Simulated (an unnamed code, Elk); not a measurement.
# GeP: Kohn–Sham core eigenvalues

```yaml
crystal:
  lattice:
    - [-1.77200, 1.77200, 2.79050]
    - [1.77200, -1.77200, 2.79050]
    - [1.77200, 1.77200, -2.79050]
  atoms:
    - { symbol: Ge, position: [0.00000, 0.00000, 0.00000] }
    - { symbol: P, position: [0.42700, 0.42700, 0.00000] }
```

Atom numbers follow the list: Ge1, P2.

The conventional cell has a = 3.544 Å, b = 3.544 Å, c = 5.581 Å, α = 90.00°, β = 90.00°, γ = 90.00°. Ge (atom 1) has 5 P at 2.38 to 2.54 Å as nearest neighbours. Around P (atom 2) lie 5 Ge at 2.38 to 2.54 Å.

The cell is COD entry 1528443, as deposited and not checked against the literature; nothing was relaxed.

Computed with DFT, PBE, all-electron APW+lo, Dirac cores, scalar-relativistic bands (Elk 11.2.3 with local patches).

Numerical set-up: a Γ-centred 13×13×13 k mesh, Fermi–Dirac smearing of 0.0272 eV, R·Kmax = 8 on the mean sphere radius, lmax = 10, no spin polarisation; Elk's stock basis has no local orbital for empty d or f shells, so empty levels can lie too high; the unnamed code's LAPW agrees with Elk's plain run of this crystal in finding no gap (where the two part, Elk's levels and gaps are left out).

Levels are Kohn–Sham eigenvalues in eV below the Fermi level. Cores are solved by the Dirac equation on point nuclei, without Breit or QED terms; the bands are scalar-relativistic. These are initial-state values: measured binding energies are usually larger (except deep s levels of the heaviest atoms), while splittings and shifts carry over better.

Ge1 (sphere radius 2.16 bohr, 29.91 e inside): 1s 10953.3, 2s 1366.56, 2p1/2 1214.98, 2p3/2 1183.11, 3s 163.80, 3p1/2 113.83, 3p3/2 109.56
P2 (sphere radius 1.98 bohr, 12.68 e inside): 1s 2078.5, 2s 168.61, 2p1/2 119.71, 2p3/2 118.79

Q: What are the spin–orbit splittings of the core shells of Ge1?

A: 2p 31.9 eV, 3p 4.3 eV.

Shifts from these values (positive: deeper below the Fermi level) under changes of the run:

```tsv
change	Ge1 1s (eV)	Ge1 3p3/2 (eV)	P2 1s (eV)	P2 2p3/2 (eV)
functional PBEsol	-9.19	-0.25	-3.87	-0.15
volume scaled by 1.03	-0.03	-0.05	-0.04	-0.05
volume scaled by 0.9405	+0.05	+0.09	+0.04	+0.08
volume scaled by 1.06	-0.05	-0.08	-0.05	-0.08
functional LDA	-20.24	-0.48	-8.30	-0.17
```

Wall time of the runs with 2 atoms in the input: unnamed code, 73 s. They ran on one thread of Intel Xeon Platinum 8488C (Sapphire Rapids), where recorded. Each time covers all that its run computed. Some hosts were shared, so the times are rough. The unnamed code was a development build.
